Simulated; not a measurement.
# CrF3, single run

Run with:

```bash
dft run input.yaml --threads 1 --pin off --max-ram 2560MiB --backend cpu --events-out ev --progress --plain --runs-dir out
```

input.yaml:

```yaml
crystal:
  lattice:
    - [2.3725142, 1.36977251, 4.37455728]
    - [-2.3725142, 1.36977251, 4.37455728]
    - [0.0, -2.73954502, 4.37455728]
  atoms:
    - { symbol: Cr, position: [0.0, 0.0, 0.0], spin: -2.4 }
    - { symbol: Cr, position: [0.5, 0.5, 0.5], spin: -2.4 }
    - { symbol: F, position: [0.8919, 0.6081, 0.25] }
    - { symbol: F, position: [0.25, 0.8919, 0.6081] }
    - { symbol: F, position: [0.6081, 0.25, 0.8919] }
    - { symbol: F, position: [0.1081, 0.3919, 0.75] }
    - { symbol: F, position: [0.75, 0.1081, 0.3919] }
    - { symbol: F, position: [0.3919, 0.75, 0.1081] }
kpoints:
  mp_grid: { grid: [5, 5, 5], shift: [0, 0, 0] }
magnetization:
  spin_polarized: true
scf:
  occupations: { method: fermi_dirac, width: 0.0127 }
  max_iter: 3
hamiltonian:
  pseudopotentials: { kind: paw }
  xc: r2scan
  hubbard:
    projectors: atomic
    sites: [{ species: Cr, l: d, u: 7.52, j: 0.5 }]
basis:
  ecutwfc: 500
output:
  forces: true
  stress: true
  eigenvalues: true
```

Origin of the cell: a database entry, scaled a little.

Output (shortened):

```
SCF iter   1: F=—  HF=-11617.540700 eV  Δρ=1.28e-1  dr2=1.47e1  dr2_τ=1.39e-1  dr2_m=2.86e0  M=-6.000 μB ∫|m|=7.520 μB
SCF iter   2: F=—  HF=-11616.608235 eV  Δρ=2.72e-2  dr2=8.69e-1  dr2_τ=5.85e-2  dr2_m=7.92e-2  M=-6.000 μB ∫|m|=7.193 μB  κ⁻¹=1.0e0(r=1)
SCF iter   3: F=—  HF=-11618.886034 eV  Δρ=2.33e-2  dr2=3.51e-1  dr2_τ=1.67e-2  dr2_m=9.27e-2  M=-6.000 μB ∫|m|=6.995 μB  κ⁻¹=4.7e-3(r=2)
Error: did not converge after 3 iterations: onsite_residual = 1.51e0 (threshold 1.00e-7), under the density mixer `broyden`, which `scf.mixing.algorithm: auto` chose by the deck's other keys […]
Occupation matrices written to <dir>
```

**Question.** What is wrong with this input?

**Answer.** It holds too few SCF iterations: `scf.max_iter` typed as 3. No converged result was reached.

The run took 8.6 s of wall time on 1 CPU thread(s) of a shared host, from the program's own first density.
